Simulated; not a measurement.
Structure: an 8-atom cell of P₃N₅ started from a crystallographic database, at its r2SCAN minimum. P is surrounded by 5 N at 1.71–1.74 Å; P is surrounded by 4 N at 1.57–1.67 Å; N is surrounded by 3 P at 1.67–1.74 Å; N is surrounded by 2 P at 1.57 Å; N is surrounded by 3 P at 1.71–1.74 Å.

Space group Imm2 (No. 44). a = 2.616 Å, b = 12.933 Å, c = 4.432 Å, α = 90.00°, β = 90.00°, γ = 90.00°
```csv
atom,site,symmetry,x,y,z
P,4d,m..,0.0000,0.3176,0.5440
P,2a,mm2,0.0000,0.0000,0.6972
N,4d,m..,0.5000,0.3961,0.4203
N,2b,mm2,0.5000,0.0000,0.5001
N,4d,m..,0.0000,0.2249,0.2703
```

The questions ask for values computed with a plane-wave code on this geometry. (Simulation; spin polarisation is off.)

Problem. Is there a gap with r2SCAN, and of what kind?

Solution. The r2SCAN gap is indirect, 3.22 eV (k = (0.417, -0.422, -0.417) to k = (-0.078, 0.466, 0.076)), below the direct gap of 3.91 eV at X.

Problem. What does HSE06 give for the gap (6×6×6 mesh)?

Solution. HSE06 gives an indirect gap of 4.13 eV, from k = (0.417, -0.422, -0.417) to k = (-0.078, 0.466, 0.076); the least direct gap is 4.82 eV at X. The gap differs by +0.91 eV from r2SCAN's.

Problem. Estimate the gap with PBE0 on 6×6×6.

Solution. With PBE0 the valence top lies at k = (0.417, -0.422, -0.417) and the conduction bottom at k = (-0.078, 0.466, 0.076), 4.89 eV higher; the smallest vertical gap, at X, is 5.58 eV. The gap differs by +1.67 eV from r2SCAN's.

Where an edge lies off the special points, it is a point of the mesh or the k point where a search put PBE's edge or least direct gap, reused for the other functionals, whose own edges may lie a little apart.

Coordinates of k points refer to the reciprocal vectors of the primitive cell of the runs.

PBE's own run along the path (2.72 eV) came before the search for the edges and missed one, so it isn't listed.

Wall-clock times with 8 atoms in the input: PBE band structure, 23 s on 2 threads; r2SCAN single point, 44 s on 2 threads; r2SCAN relaxation, 2 min on 2 threads; PBE relaxation, 2.4 min on 2 threads; HSE06 single point, 4 min on one NVIDIA H100 GPU, with 2 threads; PBE0 single point, 4.4 min on one NVIDIA H100 GPU, with 2 threads. They ran on 2 threads of AMD EPYC 7R13 (Zen 3), plus one NVIDIA H100 GPU for 2 of the runs. The times give a sense of scale, and aren't a controlled comparison. The hosts were shared with other jobs. The program was a development build.
